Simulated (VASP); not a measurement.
**ZnPt under changes of volume**

One of the cells (14.683 Å³/atom); the others are scaled copies at fixed shape and fractional positions:

```xyz
2
Lattice="2.8830 0.0000 0.0000 0.0000 2.8830 0.0000 0.0000 0.0000 3.5332" Properties=species:S:1:pos:R:3 pbc="T T T"
Pt    0.0000    0.0000    0.0000
Zn    1.4415    1.4415    1.7666
```

* Program: VASP 6.6.1
* Functional: PBE
* Potentials or basis: VASP PAW PBE potentials, release 64 (Pt, Zn)
* Cutoff: 520 eV
* k mesh: 9 × 9 × 8
* Occupations: fermi-dirac, width 0.05 eV
* Spin: no spin polarisation

| volume (Å³/atom) | energy over the lowest point (meV/atom) | pressure (GPa) |
| --- | --- | --- |
| 13.532 | 52.98 | 16.7 |
| 13.820 | ? | ? |
| 14.107 | 10.92 | 7.0 |
| 14.683 | 0.00 | -0.7 |
| 14.971 | 4.01 | -3.8 |
| 15.259 | 13.38 | -6.7 |

**Question.** What does the run at 13.820 Å³/atom give?

**Answer.** Energy over the lowest point 27.57 meV/atom; pressure 11.5 GPa.

Worked out: A Birch-Murnaghan fit of order 3 (a polynomial in V^(-2/3)) to the other rows has its minimum at 14.63 Å³/atom with B0 = V·E''(V) = 175 GPa and B' = 5.4 at fixed shape and positions, which overstates the stiffness. It gives 27.52 meV/atom at 13.820 Å³/atom, against the run's 27.57, and -dE/dV = 11.6 GPa, against 11.5.

Energies are extrapolated to zero smearing.

Cost: 6 timed runs behind this (PBE equation of state; inputs of 2 atoms) took 20 to 27 s of wall time each (median 23 s), on one MPI rank of Intel Xeon Platinum 8559C (Emerald Rapids). Launch command: `mpirun -np 1 vasp_std > vasp.out`. The hosts were shared, so the times are rough.
